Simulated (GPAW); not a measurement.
Crystal: ZnS (Wurtzite-2H).

```
CELL_PARAMETERS angstrom
3.81100 0.00000 0.00000
-1.90550 3.30042 0.00000
0.00000 0.00000 6.23400
ATOMIC_POSITIONS crystal
Zn 0.66667 0.33333 0.50000
Zn 0.33333 0.66667 0.00000
S 0.66667 0.33333 0.88500
S 0.33333 0.66667 0.38500
```

- Program: GPAW 26.7.0
- Task: relaxation of cell and atoms
- Functional: revPBE
- Dispersion: D4
- Potentials or basis: the program's PAW data sets (release 1.2.1) made for this functional
- Cutoff: 600 eV
- Basis: pw
- k mesh: 8 × 8 × 5
- Occupations: fermi-dirac, width 0.05 eV
- Spin: no spin polarisation

At the start: pressure -0.9 GPa; volume 19.60 Å³/atom.

Problem. Where does the relaxation end?

Solution. Over 8 steps the energy falls by 6.7 meV/atom and the volume is 19.30 Å³/atom (-1.5 %); space group P6_3mc (No. 186, to 0.05 Å).

Step by step:
| step | energy change (eV) | largest force (eV/Å) | pressure (GPa) | volume (Å³) |
| --- | --- | --- | --- | --- |
| 1 | 0.0000 | 0.3387 | -0.94 | 78.41 |
| 2 | -0.0073 | 0.2897 | -0.90 | 78.31 |
| 3 | -0.0239 | 0.0727 | -0.41 | 77.67 |
| 4 | -0.0250 | 0.0083 | -0.48 | 77.74 |
| 5 | -0.0252 | 0.0087 | -0.42 | 77.68 |
| 6 | -0.0264 | 0.0116 | 0.17 | 77.07 |
| 7 | -0.0264 | 0.0110 | 0.16 | 77.07 |
| 8 | -0.0269 | 0.0008 | 0.01 | 77.21 |

Final structure:
```cif
data_structure
_symmetry_space_group_name_H-M 'P 1'
_symmetry_Int_Tables_number 1
_cell_length_a 3.7856
_cell_length_b 3.7856
_cell_length_c 6.2213
_cell_angle_alpha 90.000
_cell_angle_beta 90.000
_cell_angle_gamma 120.000
_cell_volume 77.21
loop_
_atom_site_label
_atom_site_type_symbol
_atom_site_fract_x
_atom_site_fract_y
_atom_site_fract_z
_atom_site_occupancy
Zn1 Zn 0.66667 0.33333 0.50567 1
Zn2 Zn 0.33333 0.66667 0.00567 1
S1 S 0.66667 0.33333 0.87933 1
S2 S 0.33333 0.66667 0.37933 1
```

Caveat: the real-space grid changes only in steps as the cell moves.

The revPBE+D4 cell relaxation behind this (4 atoms in its input) needed 13 min of wall time on one thread of Arm Neoverse V2. The host was shared, so the time is rough.
